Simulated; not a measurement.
**Calculated Hf-177 nuclear quadrupole resonance for NaHfPCO₇**

Cell: a Materials Project structure (computed, not necessarily an observed phase).

Space group P2_1 (No. 4); a = 5.5552, b = 6.6555, c = 9.3080 Å, β = 92.34°.

| site | Wyckoff | site symmetry | x | y | z |
| --- | --- | --- | --- | --- | --- |
| Na | 2a | 1 | 0.2408 | 0.5064 | 0.7964 |
| Hf | 2a | 1 | 0.7909 | 0.2333 | 0.6574 |
| P | 2a | 1 | 0.7244 | 0.7400 | 0.5612 |
| C | 2a | 1 | 0.7233 | 0.2657 | 0.9263 |
| O9 | 2a | 1 | 0.3128 | 0.7532 | 0.9443 |
| O10 | 2a | 1 | 0.9405 | 0.2634 | 0.8679 |
| O11 | 2a | 1 | 0.5479 | 0.2760 | 0.8222 |
| O12 | 2a | 1 | 0.7793 | 0.9263 | 0.6557 |
| O13 | 2a | 1 | 0.8003 | 0.5501 | 0.6449 |
| O14 | 2a | 1 | 0.1321 | 0.2560 | 0.5786 |
| O15 | 2a | 1 | 0.4515 | 0.7317 | 0.5177 |

One atom of each set is listed.

All values are calculated (DFT, PBE, plane waves and PAW, scalar-relativistic, 420 eV cutoff, Γ-centred 4×3×3 k-points, Fermi–Dirac smearing 0.02 eV), not measured.

Hf-177: I = 7/2, Q = 3365 mb (year-2017 value). Static lattice, zero field.

Problem. The simulated lines lie at 82.4, 86.8, 137.4, 169.3 MHz. What are |C_Q|, η and |V_zz| at Hf?

Solution. For I = 7/2 and η = 0 the lines are |C_Q|/14 times 1, 2 and 3; η shifts the lowest up most. At large η the states mix, and weaker lines appear at sums of the main ones; lines under 5 % of the strongest are left out. Here |C_Q| = 662 MHz, η = 0.54 and |V_zz| = 8.13 × 10²¹ V/m². The calculation gives V_zz negative; the lines don't show the sign. The site has 6 O at 2.04–2.11 Å.

The largest force is 0.6 eV/Å, so the atoms aren't at the calculated equilibrium and relaxing them would move these values. Without spin–orbit coupling the gradients at and beside Hf can be off by some per cent, at some sites by more.

Hardware: 1 thread of AMD EPYC 7R43 64-Core Processor (Zen 3) (x86_64; 48 cores open to the job, memory cap 2.5 GiB, no GPU), a shared host with a load of 0.5 a core. Wall time 90 s, CPU time 90 s, peak memory 0.86 GiB.
